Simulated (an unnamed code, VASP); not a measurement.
Two plane-wave programs on BP

POSCAR

```
BP
1.0
    0.0000000000      2.2682668123      2.2682668123
    2.2682668123      0.0000000000      2.2682668123
    2.2682668123      2.2682668123      0.0000000000
B P
1 1
Direct
    0.0056871616     -0.0056871616     -0.0398101315
    0.7480151517      0.7519848483      0.7638939378
```

File INCAR.step1:

```
SYSTEM = BP
PREC = Accurate ; ENCUT = 520
ISMEAR = 0 ; SIGMA = 0.05
LREAL = .FALSE. ; LASPH = .TRUE.
NELM = 100 ; NBANDS = 11
GGA = PE ; ALGO = Normal
EDIFF = 1E-4 ; LWAVE = .TRUE.
LCHARG = .FALSE.
```

INCAR.step2

```
SYSTEM = BP
PREC = Accurate ; ENCUT = 520
EDIFF = 1E-6 ; ISMEAR = 0
SIGMA = 0.05 ; LREAL = .FALSE.
LASPH = .TRUE. ; NELM = 100
ALGO = Normal ; ISIF = 2
LWAVE = .FALSE. ; LCHARG = .FALSE.
METAGGA = R2SCAN ; LMIXTAU = .TRUE.
NBANDS = 11 ; ISTART = 1
```

File KPOINTS:

```
regular mesh
0
G
  10 10 10
  0 0 0
```

Input for the unnamed code:

```yaml
crystal:
  lattice:
    - [0.0, 2.2682668123, 2.2682668123]
    - [2.2682668123, 0.0, 2.2682668123]
    - [2.2682668123, 2.2682668123, 0.0]
  atoms:
    - { symbol: B, position: [0.0056871616, -0.0056871616, -0.0398101315] }
    - { symbol: P, position: [0.7480151517, 0.7519848483, 0.7638939378] }
basis:
  ecutwfc: 520.0
kpoints:
  mp_grid: { grid: [10, 10, 10] }
hamiltonian:
  xc: r2scan
scf:
  occupations: { method: gaussian, width: 0.05 }
output:
  forces: true
  stress: true
  eigenvalues: true
```

Change from the starting cell: mode 4 frozen in at -0.103 Å and mode 6 at -0.077 Å (largest displacements).

Alike in both runs: task single point; functional r2SCAN; k mesh 10 × 10 × 10; occupations gaussian, width 0.05 eV; no spin polarisation.

```csv
,VASP,unnamed code
version,VASP 6.6.1,unnamed code
potentials or method,"VASP PAW PBE potentials, release 64 (B, P)","scalar-relativistic, plane waves, PAW"
plane-wave cutoff (eV),520,520
valence electrons in the cell,8,8
```

|  | VASP | unnamed code | unnamed code less VASP |
| --- | --- | --- | --- |
| gap on the k mesh at the Fermi level (eV) | none | none | - |
| pressure (GPa) | 2.2 | 2.8 | +0.52 |
| largest component of the traceless stress (GPa) | 6.90 | 7.04 | +0.131 |
| rms of the force components (eV/Å) | 2.023 | 2.028 | +0.0047 |

Atom by atom the forces differ by 0.005 eV/Å (rms over components). A gap of «none» marks a metal or a gap that the smearing closes.

Caveats: the PAW data sets were made with another functional, which shifts forces and pressure a little (VASP).

Time and hardware:

|  | unnamed code | VASP |
| --- | --- | --- |
| wall time | 13 s | not given |
| run on | 1 thread | 1 core |
| processor | Intel Xeon 6975P-C (Granite Rapids) | Intel Xeon Platinum 8488C (Sapphire Rapids) |
| launch command | `dft run input.yaml --threads 1 --pin off --max-ram 2048MiB --backend cpu --events-out ev --progress --plain --runs-dir out` | `mpirun -np 1 vasp_std > vasp.out` |

Each run was timed once on a host shared with other jobs, which can slow it. A time includes anything else that the run computed. The unnamed code was a development build.
